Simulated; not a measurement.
A plane-wave DFT run (scalar-relativistic PAW potentials unless the input names others): input and command.

```yaml
crystal:
  lattice:
    - [3.93477283, 0.0, 0.0]
    - [0.00152764, 3.98571525, 0.0]
    - [0.0, 0.0, 17.63137511]
  atoms:
    - { symbol: O, position: [0.4936107957, 0.7263008067, 0.2977646365] }
    - { symbol: O, position: [0.8488443491, 0.2264204146, 0.2977654316] }
    - { symbol: Bi, position: [0.9213609492, 0.8325546787, 0.3106260342] }
    - { symbol: Bi, position: [0.4212632332, 0.3325827919, 0.3106169074] }
    - { symbol: O, position: [0.1469815974, 0.5296245261, 0.3618295835] }
    - { symbol: O, position: [0.1954255933, 0.0295804161, 0.3618172403] }
    - { symbol: Fe, position: [0.9212730988, 0.2837692565, 0.3813206577], spin: 3.83 }
    - { symbol: Fe, position: [0.4213488274, 0.783747827, 0.3813280111], spin: -3.83 }
    - { symbol: O, position: [0.6231621089, 0.459167053, 0.3848355322] }
    - { symbol: O, position: [0.7193090178, 0.9591407741, 0.3848305708] }
    - { symbol: O, position: [0.9936066137, 0.2390262419, 0.4564645521] }
    - { symbol: O, position: [0.3488401671, 0.7391458498, 0.4564653472] }
    - { symbol: Bi, position: [0.4213567672, 0.3452801139, 0.4693259499] }
    - { symbol: Bi, position: [0.9212590512, 0.8453082271, 0.4693168231] }
    - { symbol: O, position: [0.6954214112, 0.5423058512, 0.5205171559] }
    - { symbol: O, position: [0.6469774154, 0.0423499613, 0.5205294992] }
    - { symbol: Fe, position: [0.4212689168, 0.7964946917, 0.5400205733], spin: 3.83 }
    - { symbol: Fe, position: [0.9213446454, 0.2964732622, 0.5400279267], spin: -3.83 }
    - { symbol: O, position: [0.1231579269, 0.9718924882, 0.5435354479] }
    - { symbol: O, position: [0.2193048358, 0.4718662092, 0.5435304865] }
    - { symbol: O, position: [0.4936024317, 0.751751677, 0.6151644678] }
    - { symbol: O, position: [0.8488359851, 0.251871285, 0.6151652629] }
    - { symbol: Bi, position: [0.9213525852, 0.858005549, 0.6280258655] }
    - { symbol: Bi, position: [0.4212548692, 0.3580336622, 0.6280167387] }
    - { symbol: O, position: [0.1469732334, 0.5550753965, 0.6792294149] }
    - { symbol: O, position: [0.1954172292, 0.0550312864, 0.6792170716] }
    - { symbol: Fe, position: [0.9212647348, 0.3092201269, 0.698720489], spin: 3.83 }
    - { symbol: Fe, position: [0.4213404634, 0.8091986974, 0.6987278424], spin: -3.83 }
    - { symbol: O, position: [0.6231537449, 0.4846179234, 0.7022353635] }
    - { symbol: O, position: [0.7193006538, 0.9845916444, 0.7022304021] }
basis:
  ecutwfc: 420
kpoints:
  mp_grid: { grid: [5, 5, 1] }
hamiltonian:
  xc: pbe
scf:
  occupations: { method: gaussian, width: 0.05 }
  max_iter: 100
output:
  forces: true
  eigenvalues: true
  stress: true
magnetization:
  spin_polarized: true
efield:
  axis: 3
  dipole_correction: true
  ramp_width: 0.04
```

```bash
dft run input.yaml --threads 4 --pin off --max-ram 10240MiB --backend cpu --events-out ev --progress --plain --runs-dir out
```

Abridged log:
```
Basis set: ecut = 420 eV, 5427 PW (Γ), exchange–correlation on 54×54×240 points (8 copies of the dense FFT grid, shifted against one another)
Bands: 191, of which v1, the nominal top of the filled ones, is band 147 counted from 1 (146 counted from 0)
Symmetry: 1 space group operations
k-points: 13 of 25 (time reversal used)
SCF iter   1: F=—  HF=-111011.639832 eV  |F-HF|=—  |Δ(HF+E_count)|=         —  Δρ=2.49e-1 (↑2.49e-1 ↓2.49e-1) dr2=2.16e2  dr2_m=7.18e1  M=-0.003 μB ∫|m|=4.911 μB  β_m=0.30  ethr=3.10e-3  p=0.000 e·Å  D=1.60e-5 V/Å  ΔV_dip= 0.00 eV  dr2_dipole=1.17e-1  V_vac-E_F(+/−)=3.74/3.74 eV  ⟨swp⟩=37.3  Hψ=61150  notcnv=0  defer=101
Mixer restart at iter 1: flushing history
efield: sawtooth ramp at fractional position 0.9800 (placed from the atoms, in the widest stretch of the axis that holds none; the zero of the levels goes with the place), width 0.0400; the density the first Hamiltonian is built on has a dipole p = 0.000 e·Å; the dipole correction subtracts the counter field D = 1.60e-5 V/Å, which shifts the + side's vacuum level by  0.00 eV against the − side's; the planar-averaged density in the ramp window peaks in size at 1.3e-4 e/Å³
spin=Collinear: LDOS preconditioning applied to the charge; magnetization (m = ρ↑ − ρ↓) channel mixes plain (no charge-response kernel on spin).
SCF iter   2: F=—  HF=-111040.117909 eV  |F-HF|=—  |Δ(HF+E_count)|=    2.85e1  Δρ=1.88e-1 (↑1.88e-1 ↓1.88e-1) dr2=1.26e2  dr2_m=4.34e1  M=-0.044 μB ∫|m|=3.556 μB  β_m=0.61  ethr=3.10e-3  p=-0.076 e·Å  D=-4.98e-2 V/Å  ΔV_dip=0.88 eV  dr2_dipole=5.37e-1  V_vac-E_F(+/−)=4.16/3.28 eV  ⟨swp⟩=9.2  Hψ=15667  notcnv=0  defer=948
density mixer auto → msr1: a metal under ldos (density of states about μ 1.44 of a free-electron gas's, 102 screened modes)
SCF iter   3: F=—  HF=-111067.187249 eV  |F-HF|=—  |Δ(HF+E_count)|=    2.71e1  Δρ=3.91e-2 (↑3.88e-2 ↓3.91e-2) dr2=7.12e0  dr2_m=1.77e0  M=-0.009 μB ∫|m|=0.587 μB  β_m=0.72  ethr=3.10e-3  p=-0.114 e·Å  D=-7.46e-2 V/Å  ΔV_dip=1.32 eV  dr2_dipole=2.54e-1  V_vac-E_F(+/−)=4.10/2.78 eV  ⟨swp⟩=9.3  Hψ=17284  notcnv=0  defer=996
SCF iter   4: F=—  HF=-111066.966801 eV  |F-HF|=—  |Δ(HF+E_count)|=   2.20e-1  Δρ=9.17e-3 (↑9.13e-3 ↓9.17e-3) dr2=9.06e-1  dr2_m=6.08e-2  M=-0.002 μB ∫|m|=0.243 μB  β_m=0.76  ethr=2.42e-3  p=-0.045 e·Å  D=-2.94e-2 V/Å  ΔV_dip=0.52 eV  dr2_dipole=2.83e-3  V_vac-E_F(+/−)=3.54/3.03 eV  ⟨swp⟩=6.8  Hψ=10131  notcnv=0  defer=982
SCF iter   5: F=—  HF=-111067.316172 eV  |F-HF|=—  |Δ(HF+E_count)|=   3.49e-1  Δρ=5.51e-3 (↑5.51e-3 ↓5.49e-3) dr2=3.45e-1  dr2_m=6.77e-3  M=-0.001 μB ∫|m|=0.127 μB  β_m=0.65  ethr=3.08e-4  p=-0.008 e·Å  D=-5.55e-3 V/Å  ΔV_dip=0.10 eV  dr2_dipole=3.53e-2  V_vac-E_F(+/−)=3.44/3.35 eV  ⟨swp⟩=7.1  Hψ=12242  notcnv=0  defer=971
SCF iter   6: F=—  HF=-111067.259866 eV  |F-HF|=—  |Δ(HF+E_count)|=   5.63e-2  Δρ=1.71e-3 (↑1.71e-3 ↓1.70e-3) dr2=1.89e-2  dr2_m=2.42e-3  M= 0.000 μB ∫|m|=0.090 μB  β_m=0.66  ethr=1.17e-4  p=-0.004 e·Å  D=-2.59e-3 V/Å  ΔV_dip=0.05 eV  dr2_dipole=4.64e-3  V_vac-E_F(+/−)=3.34/3.30 eV  ⟨swp⟩=3.5  Hψ=11232  notcnv=0  defer=970
SCF iter   7: F=—  HF=-111067.264006 eV  |F-HF|=—  |Δ(HF+E_count)|=   4.14e-3  Δρ=7.80e-4 (↑7.75e-4 ↓7.80e-4) dr2=2.86e-3  dr2_m=9.70e-4  M= 0.000 μB ∫|m|=0.058 μB  β_m=0.83  ethr=6.44e-6  p=0.006 e·Å  D=3.75e-3 V/Å  ΔV_dip=-0.07 eV  dr2_dipole=3.28e-3  V_vac-E_F(+/−)=3.27/3.34 eV  ⟨swp⟩=3.5  Hψ=11207  notcnv=0  defer=970
SCF iter   8: F=—  HF=-111067.265259 eV  |F-HF|=—  |Δ(HF+E_count)|=   1.25e-3  Δρ=3.84e-4 (↑3.84e-4 ↓3.82e-4) dr2=1.26e-3  dr2_m=1.02e-4  M= 0.000 μB ∫|m|=0.024 μB  β_m=0.75  ethr=9.74e-7  p=0.016 e·Å  D=1.04e-2 V/Å  ΔV_dip=-0.18 eV  dr2_dipole=9.63e-7  V_vac-E_F(+/−)=3.19/3.37 eV  ⟨swp⟩=3.9  Hψ=12774  notcnv=0  defer=970
SCF iter   9: F=—  HF=-111067.265053 eV  |F-HF|=—  |Δ(HF+E_count)|=   2.05e-4  Δρ=1.46e-4 (↑1.45e-4 ↓1.46e-4) dr2=2.06e-4  dr2_m=1.71e-5  M=0.000 μB ∫|m|=0.012 μB  β_m=0.75  ethr=4.28e-7  p=0.019 e·Å  D=1.23e-2 V/Å  ΔV_dip=-0.22 eV  dr2_dipole=4.04e-5  V_vac-E_F(+/−)=3.16/3.38 eV  ⟨swp⟩=3.9  Hψ=11690  notcnv=0  defer=970
SCF iter  10: F=—  HF=-111067.265051 eV  |F-HF|=—  |Δ(HF+E_count)|=   1.94e-6  Δρ=7.48e-5 (↑7.48e-5 ↓7.21e-5) dr2=3.39e-5  dr2_m=5.94e-6  M=0.000 μB ∫|m|=0.007 μB  β_m=0.76  ethr=7.02e-8  p=0.019 e·Å  D=1.26e-2 V/Å  ΔV_dip=-0.22 eV  dr2_dipole=2.27e-6  V_vac-E_F(+/−)=3.16/3.38 eV  ⟨swp⟩=2.8  Hψ=9041  notcnv=0  defer=970
SCF iter  11: F=—  HF=-111067.265050 eV  |F-HF|=—  |Δ(HF+E_count)|=   1.66e-6  Δρ=3.04e-5 (↑3.00e-5 ↓3.04e-5) dr2=7.56e-6  dr2_m=8.31e-7  M=0.000 μB ∫|m|=0.003 μB  β_m=0.71  ethr=1.15e-8  p=0.020 e·Å  D=1.28e-2 V/Å  ΔV_dip=-0.23 eV  dr2_dipole=1.09e-7  V_vac-E_F(+/−)=3.15/3.38 eV  ⟨swp⟩=4.0  Hψ=12253  notcnv=0  defer=970
SCF iter  12: F=—  HF=-111067.265050 eV  |F-HF|=—  |Δ(HF+E_count)|=   3.92e-7  Δρ=1.17e-5 (↑1.17e-5 ↓1.16e-5) dr2=1.36e-6  dr2_m=1.94e-7  M=0.000 μB ∫|m|=0.001 μB  β_m=0.79  ethr=2.57e-9  p=0.020 e·Å  D=1.29e-2 V/Å  ΔV_dip=-0.23 eV  dr2_dipole=1.39e-6  V_vac-E_F(+/−)=3.15/3.38 eV  ⟨swp⟩=3.8  Hψ=11538  notcnv=0  defer=970
SCF iter  13: F=—  HF=-111067.265051 eV  |F-HF|=—  |Δ(HF+E_count)|=   5.89e-7  Δρ=4.51e-6 (↑4.51e-6 ↓4.33e-6) dr2=2.16e-7  dr2_m=2.20e-8  M=0.000 μB ∫|m|=0.000 μB  β_m=0.85  ethr=4.64e-10  p=0.020 e·Å  D=1.29e-2 V/Å  ΔV_dip=-0.23 eV  dr2_dipole=1.97e-7  V_vac-E_F(+/−)=3.15/3.38 eV  ⟨swp⟩=4.3  Hψ=11603  notcnv=0  defer=970
SCF iter  14: F=—  HF=-111067.265051 eV  |F-HF|=—  |Δ(HF+E_count)|=   1.86e-8  Δρ=2.47e-6 (↑2.29e-6 ↓2.47e-6) dr2=6.80e-8  dr2_m=1.68e-9  M=0.000 μB ∫|m|=0.000 μB  β_m=0.79  ethr=7.34e-11  p=0.020 e·Å  D=1.28e-2 V/Å  ΔV_dip=-0.23 eV  dr2_dipole=8.39e-9  V_vac-E_F(+/−)=3.15/3.38 eV  ⟨swp⟩=3.9  Hψ=11819  notcnv=0  defer=970
SCF iter  15: F=-111067.265051 eV  HF=-111067.265051 eV  |F-HF|=1.09e-8  |Δ(HF+E_count)|=   7.19e-9  Δρ=9.08e-7 (↑9.08e-7 ↓8.85e-7) dr2=1.28e-8  dr2_m=1.57e-10  M=0.000 μB ∫|m|=0.000 μB  ethr=2.31e-11  p=0.020 e·Å  D=1.28e-2 V/Å  ΔV_dip=-0.23 eV  dr2_dipole=3.19e-10  V_vac-E_F(+/−)=3.15/3.38 eV  ⟨swp⟩=86.5  Hψ=98984  notcnv=0
WARN: efield: at this solve's end the planar-averaged density reaches 1.86e-4 e/Å³ inside the ramp window [0.9233, 0.0767] (bound 1e-5 e/Å³); the window's nearer edge stands 3.90 Å from this solve's nearest atom along the axis. Its work functions, free energy, forces, stress, dipole, levels and responses can be off, and this figure does not tell by how much. The cell may have no vacuum along `efield.axis`. A short vacuum, a low `basis.ecutwfc` or `basis.ecutrho_ratio` and negative occupations (`scf.occupations.method`) can put density there. See the manual's quickstart, § The vacuum guard
SCF 1 converged in 15 iterations: F = -111067.265051 eV  dr2 = 1.28e-8
WARN: the starting moments were not kept: the SCF closed with an absolute magnetisation of 3.4e-5 μB, where they sum to 22.98 μB in size (6 sites). That is at most 0.1 of that sum. Measured as dr2_m measures the in/out step, that magnetisation stands 1.0e-10 eV from none, at or under the dr2_threshold of 1.0e-7 eV: it is no larger than a step whose dr2_m would equal this threshold. The system may hold no moment; this SCF shows only that its start led to no more than that. To try another start: raise the starting moments (crystal.atoms[].spin, magnetization.per_species, magnetization.initial_ma ...
SCF converged after 15 iterations
Magnetization: 0.0000 μB (147.0000 up, 147.0000 down)
Absolute magnetization: 0.0000 μB (∫|ρ↑−ρ↓|, with the PAW one-centre terms)
Spin contamination: 0.0000 ħ² per cell (⟨S²⟩ above its minimum at these occupations)
Per-site moments (μB) at R_I (Å): [(-7.79900568e-8, 0.62612347), (1.26883180e-7, 0.62610595), (-1.94048033e-7, 0.66447979), (1.95747282e-7, 0.66453077), (-1.06832449e-7, 0.56374275), (1.12833280e-7, 0.56377722), (2.20064900e-7, 0.56374275), (-1.46355100e-7, 0.56373385), (-1.59131055e-7, 0.56376233), (1.46047248e-7, 0.56373385), (-2.29882517e-7, 0.56379922), (2.26016888e-7, 0.56379379), (-4.84267974e-8, 0.66447979), (4.74276329e-8, 0.66453077), (1.63620447e-7, 0.56377722), (-1.72221414e-7, 0.56374275), (5.13011346e-7, 0.56374275), (-5.09639615e-7, 0.56373385), (3.67200443e-8, 0.56376233), (-4.8 ...
Free energy (F): -111067.265051 eV
Harris-Foulkes:  -111067.265051 eV  (|F-HF|=1.09e-8)
Internal energy: -111067.258590 eV  (E = F + TS)
E sigma→0 (E₀):  -111067.261820 eV
Entropy (-TS):   -0.006461 eV (-0.215 meV/atom)
Fermi energy:    19.343075 eV
Dipole field:    D = 0.012809 V/Å  (p = 0.019574 e·Å, saw-weighted, corrected)
Work function:   Φ+ = 3.1536 eV (in doubt: plateau slope 2.1e-2 eV/Å)   Φ− = 3.3811 eV (in doubt: plateau slope 1.2e-2 eV/Å)
Levels:          The Fermi level and band energies are counted from a zero that moves with the ramp; work functions are not
Vacuum region:   at the solve's end the planar-averaged density reaches 1.86e-4 e/Å³ inside the ramp window [0.9233, 0.0767] (bound 1e-5 e/Å³)
--- Forces (eV/Å), atoms counted from 1 ---
  atom   1  O     -3.75568777    21.95569287   -23.88389037
  atom   2  O      3.84327084    21.88830897   -23.88579556
  atom   3  Bi     5.87025126   -35.44148024   -60.85951457
  atom   4  Bi    -6.01287749   -35.50803061   -60.77685459
  atom   5  O     -1.41631629    18.64762114    12.93267875
  atom   6  O      1.53838294    18.66111596    12.89444867
  atom   7  Fe    -0.21626181   -11.41037658    -7.90517514
  atom   8  Fe     0.12646311   -11.39829246    -7.91912139
  atom   9  O     -1.21004650    15.56503169    13.52673837
  atom  10  O      1.24767535    15.63800168    13.50851341
  atom  11  O      1.78224082    17.89574900    11.75846436
  atom  12  O     -1.71263540    17.84648788    11.75744314
  atom  13  Bi    -0.54329287   -41.65161486   -29.70631903
  atom  14  Bi     0.40262721   -41.71998505   -29.61074429
  atom  15  O      1.29851328    18.12375499    11.04061311
  atom  16  O     -1.17435530    18.10727560    11.07659289
  atom  17  Fe    -0.76657680   -10.02793061    -6.37018861
  atom  18  Fe     0.68019768   -10.02150219    -6.38231156
  atom  19  O     -0.36180684    16.45415050    12.86447064
  atom  20  O      0.39723543    16.52813781    12.84838889
  atom  21  O      2.06052504    17.05760143    13.63714667
  atom  22  O     -1.99141810    17.00903809    13.63324045
  atom  23  Bi    -0.30971815   -41.71446918   -21.98324662
  atom  24  Bi     0.16893958   -41.78254778   -21.89270506
  atom  25  O     -3.04418802    17.82248876    13.16889460
  atom  26  O      3.16444293    17.83872194    13.13614119
  atom  27  Fe     7.15876054   -13.57857147    33.39667272
  atom  28  Fe    -7.26093694   -13.55626947    33.38742513
  atom  29  O     -5.24075089    10.35088118    28.31538564
  atom  30  O      5.27733522    10.42105937    28.29246131
--- Stress (GPa, compression-positive) ---
      692.860892      -0.205532      -0.008873
       -0.205532     668.367124      -6.745099
       -0.008873      -6.745099     579.343539
  P = ⅓ Tr σ = 646.8572 GPa (6468.572 kbar)
```

Problem. The run was meant for a cell not far from equilibrium. What is wrong with this input?

Solution. The fault is a lattice far too small (lattice vectors times 0.700). Setting it back cures it. The run converged all the same, with an energy at zero smearing 13.3 eV/atom above the reference's, pressure 646.86 GPa (averaged over a cell that holds vacuum), largest force 70.671 eV/Å, no gap on the mesh, so convergence alone doesn't show that an input is right. A reference run of the cell with lattice vectors 5.6211 0.0000 0.0000; 0.0022 5.6939 0.0000; 0.0000 0.0000 25.1877 Å and the atoms in their places converged with pressure -1.99 GPa (averaged over a cell that holds vacuum), largest force 1.806 eV/Å, gap on the mesh 0.19 eV.

The run took 6.3 min on 4 threads of Intel(R) Xeon(R) Platinum 8488C (Sapphire Rapids), with other jobs on the host, peak memory 2.3 GiB.